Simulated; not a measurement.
Bulk crystal (InP) after relaxation:

```cif
data_structure
_symmetry_space_group_name_H-M 'F-43m'
_symmetry_Int_Tables_number 216
_cell_length_a 5.8782
_cell_length_b 5.8782
_cell_length_c 5.8782
_cell_angle_alpha 90.000
_cell_angle_beta 90.000
_cell_angle_gamma 90.000
_cell_volume 203.11
loop_
_atom_site_label
_atom_site_type_symbol
_atom_site_symmetry_multiplicity
_atom_site_Wyckoff_symbol
_atom_site_fract_x
_atom_site_fract_y
_atom_site_fract_z
_atom_site_occupancy
In1 In 4 a 0.00000 0.00000 0.00000 1
P1 P 4 c 0.25000 0.25000 0.25000 1
```

Miller indices refer to the conventional cell of F-43m (No. 216), a = 5.878 Å, b = 5.878 Å, c = 5.878 Å, α = 90.00°, β = 90.00°, γ = 90.00°. The bulk's gap is 0.57 eV.

The (100) slab of 7 planes, 8.8 Å thick with 15 Å of vacuum as cut; outer planes In (top) and In (bottom).

These are results of DFT PBEsol, scalar-relativistic, plane waves, PAW, not measurements. Settings: cutoff 420 eV, Γ-centred mesh 8×8×1 on the computed 7-atom cell, Gaussian smearing of 0.05 eV; no spin polarisation. The cell repeats along c with a dipole correction in the vacuum.

The slab isn't stoichiometric (In4P3), so its surface energy depends on the chemical potentials; it is given with the excess atoms taken from the element's standard state, a limit at which the compound may itself be unstable, so the figure can be too low. This cut of an insulator is polar or leaves open shells, so the slab is metallic here; real surfaces compensate by reconstruction or adsorbates.

Results for the relaxed slab:

```json
{
  "Surface energy with the excess atoms taken from the elements": "1.27 J/m²",
  "Gap of the slab on the mesh": "none (metal or semimetal)",
  "Work function": "4.65 eV"
}
```

Relaxation lowers the energy by 0.034 J/m² a face; the largest move is 0.128 Å.

| plane (bottom to top) | atoms | spacing to next, bulk (Å) | relaxed (Å) | change (%) |
| --- | --- | --- | --- | --- |
| 1 | In | 1.470 | 1.593 | +8.4 |
| 2 | P | 1.470 | 1.472 | +0.2 |
| 3 | In | 1.470 | 1.471 | +0.1 |
| 4 | P | 1.470 | 1.471 | +0.1 |
| 5 | In | 1.470 | 1.472 | +0.2 |
| 6 | P | 1.470 | 1.593 | +8.4 |
| 7 | In |  |  |  |

Gaps are read on the k points sampled, so a band crossing between them can be missed.

Time and hardware: 6 of the runs behind this needed 5.4 s to 2.4 min of wall time each (median 26 s), on one thread of Arm Neoverse N1 or Intel Xeon Platinum 8488C (Sapphire Rapids), where recorded. Of these: PBEsol cell relaxation (2 atoms), 15 s; PBEsol single point (2 runs, 2 to 7 atoms), 5.4 to 37 s each; PBEsol relaxation (7 atoms), 2.4 min. The times give a sense of scale, and aren't a controlled comparison. Some hosts were shared, so the times are rough. The program was a development build.
